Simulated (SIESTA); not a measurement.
## MnBr2 under changes of volume

One of the cells (26.075 Å³/atom); the others are scaled copies at fixed shape and fractional positions:

```
Br Mn
1.0
     3.82000    0.00000    0.00000
    -1.91000    3.30822    0.00000
     0.00000    0.00000    6.19000
Br Mn
2 1
Direct
  0.66667 0.33333 0.75000
  0.33333 0.66667 0.25000
  0.00000 0.00000 0.00000
```

| Item | Value |
| --- | --- |
| Program | SIESTA 5.4.2 |
| Functional | LDA |
| Potentials or basis | PseudoDojo 0.4 standard (LDA files) |
| Basis | DZP (energy shift 0.003 Ry; two zetas on semicore shells) |
| Grid cutoff | 800 Ry |
| Energy shift | 0.003 Ry |
| k mesh | 6 × 6 × 4 |
| Occupations | fermi-dirac, width 0.05 eV |
| Spin | collinear spin, ferromagnetic start |
| Starting moments | [0.0, 0.0, 4.0] μB |

```tsv
volume (Å³/atom)	energy over the lowest point (meV/atom)	pressure (GPa)	gap on the mesh (eV)	largest force (eV/Å)
24.511	0.00	-0.5	0.94	0.037
25.032	3.51	-1.6	1.03	0.167
25.554	10.28	-2.5	1.11	0.287
26.075	19.95	-3.4	1.19	0.397
26.597	?	?	?	?
27.118	46.77	-4.8	1.33	0.595
27.640	63.37	-5.4	1.40	0.683
```

Q: What does the run at 26.597 Å³/atom give?

A: Energy over the lowest point 32.21 meV/atom; pressure -4.1 GPa; gap on the mesh 1.26 eV; largest force 0.500 eV/Å.

Worked out: A Birch-Murnaghan fit of order 3 (a polynomial in V^(-2/3)) to the other rows has its minimum at 24.27 Å³/atom, just outside them, with B0 = V·E''(V) = 55 GPa and B' = 4.5 at fixed shape and positions, which overstates the stiffness. It gives 32.23 meV/atom at 26.597 Å³/atom, against the run's 32.21, and -dE/dV = -4.1 GPa, against -4.1. A straight line through the other rows of the gap, of slope 3.8 eV per unit of ln V, gives 1.26 eV, against the run's 1.26.

Energies are extrapolated to zero smearing.

Caveats: short orbitals over semicore shells can move pressures by several GPa; the cell's inner coordinates are idealised or old, which leaves forces on the atoms; the basis of atomic orbitals isn't converged, which shifts pressures, moduli and gaps.

A mesh can miss the band edges. Spin-orbit coupling on Br is left out.

Run times: 7 timed runs behind this (LDA single point; inputs of 3 atoms) needed 2 to 2.3 min of wall time each (median 2.1 min), on one thread of Intel Xeon at 2.5 GHz (Skylake/Cascade Lake). Launch command of the longest: `siesta < MnBr2.fdf > MnBr2.out 2>&1`. The hosts were shared with other jobs.
